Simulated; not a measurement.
Space group P6_3/mmc (No. 194). a = 4.502 Å, b = 4.502 Å, c = 5.456 Å, α = 90.00°, β = 90.00°, γ = 120.00°
```csv
atom,site,symmetry,x,y,z
Ti,2d,-6m2,0.3333,0.6667,0.7500
Ti,2a,-3m.,0.0000,0.0000,0.0000
Ga,2c,-6m2,0.3333,0.6667,0.2500
```

Equation of state of this Ti₂Ga structure (not necessarily the ground state), with shape and atoms relaxed at each volume where symmetry leaves them free. It has no gap at any of these volumes. Level of theory: DFT r2SCAN, scalar-relativistic, plane waves, PAW.

Plane waves to 500 eV, a k mesh through Γ of 9×9×8 on the computed 6-atom cell and Gaussian smearing (0.10 eV); no spin polarisation.

```tsv
V (Å³/atom)	E − E(largest V) (meV/atom)	P (GPa)
15.000	4.22	8.98
15.479	-15.15	4.15
15.958	-21.11	0.00
16.437	-15.52	-3.58
16.915	0.00	-6.66
```

Fit a third-order Birch–Murnaghan equation to E(V).

V0 = 15.95 Å³/atom, B0 = 129 GPa, B0' = 4.0.

Time and hardware: 5 of the runs behind this (inputs of 6 atoms) needed 60 s to 2 min of wall time each (median 71 s), on one thread of Intel Xeon 6975P-C (Granite Rapids). The hosts were shared, and the program was a development build.
